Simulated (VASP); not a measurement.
MnSn2:

```
Sn Mn
1.0
    -3.32950    3.32950    2.72350
     3.32950   -3.32950    2.72350
     3.32950    3.32950   -2.72350
Sn Mn
4 2
Cartesian
  1.0808 2.2487 2.7235
  2.2487 -1.0808 2.7235
  2.2487 1.0808 0.0000
  1.0808 4.4103 0.0000
  0.0000 0.0000 4.0853
  0.0000 0.0000 1.3618
```

```yaml
Program: VASP 6.6.1
Task: relaxation of cell and atoms
Functional: RPBE
Dispersion: D3
Potentials_or_basis: VASP PAW PBE potentials, release 64 (Sn_d, Mn_pv)
Cutoff: 600 eV
k_mesh: 5 × 5 × 5
Occupations: fermi-dirac, width 0.05 eV
Spin: collinear spin, ferromagnetic start
Starting_moments: "[0.0, 0.0, 0.0, 0.0, 4.0, 4.0] μB"
```

At the start: pressure -1.1 GPa; volume 20.13 Å³/atom.

Problem. How do energy, volume and symmetry change on relaxing?

Solution. Over 5 steps the energy falls by 2.0 meV/atom and the volume is 19.70 Å³/atom (-2.1 %); space group I4/mcm (No. 140, to 0.05 Å); moment 4.49 μB per cell.

The path:
```
step  energy change (eV)  largest force (eV/Å)  pressure (GPa)  volume (Å³)
   1              0.0000                0.0853           -1.12       120.77
   2             -0.0119                0.0369           -0.07       118.33
   3             -0.0120                0.0317            0.03       118.09
   4             -0.0121                0.0199            0.02       118.14
   5             -0.0122                0.0016            0.00       118.23
```

Final structure:
```
Sn Mn
1.0
    -3.31317    3.31317    2.69258
     3.31317   -3.31317    2.69258
     3.31317    3.31317   -2.69258
Sn Mn
4 2
Direct
  0.83673 0.66327 0.50000
  0.33673 0.83673 0.17346
  0.16327 0.33673 0.50000
  0.66327 0.16327 0.82654
  0.75000 0.75000 0.00000
  0.25000 0.25000 0.00000
```

Caveat: the PAW data sets were made with another functional, which shifts forces and pressure a little; pairwise dispersion overbinds metals, which lowers pressure and volume.

The RPBE+D3 cell relaxation behind this (6 atoms in its input) took 11 min of wall time on one MPI rank of Intel Xeon 6975P-C (Granite Rapids). Launch command: `mpirun -np 1 vasp_std > vasp.out`. The host was shared with other jobs.
